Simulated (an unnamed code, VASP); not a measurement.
# CsBr in VASP and in the unnamed code

```
Cs Br
1.0
     4.39315    0.00000    0.00000
     0.00000    4.17885    0.00000
     0.00000    0.00000    4.28600
Cs Br
1 1
Direct
  0.00000 0.00000 0.00000
  0.50000 0.50000 0.50000
```

Change from the starting cell: strain +0.0250 x Voigt [1, -1, 0, 0, 0, 0], atoms carried along.

Alike in both runs: task single point; functional LDA; k mesh 6 × 6 × 6; occupations gaussian, width 0.05 eV; no spin polarisation.

|  | VASP | unnamed code |
| --- | --- | --- |
| version | VASP 6.6.1 | unnamed code |
| potentials or method | VASP PAW LDA potentials, release 64 (Cs_sv, Br) | scalar-relativistic, plane waves, PAW |
| plane-wave cutoff (eV) | 520 | 420 |
| valence electrons in the cell | 16 | 16 |

The unnamed code gave:

- gap on the k mesh at the Fermi level (eV): 4.01
- least direct gap on the mesh (eV): 4.01
- pressure (GPa): -1.7
- largest component of the traceless stress (GPa): 0.56

Task: Estimate VASP's values.

Result: gap on the k mesh at the Fermi level (eV): 4.02; least direct gap on the mesh (eV): 4.02; pressure (GPa): -1.6; largest component of the traceless stress (GPa): 0.56.

Caveats: spin-orbit coupling is left out, which moves the levels of the heavy elements.
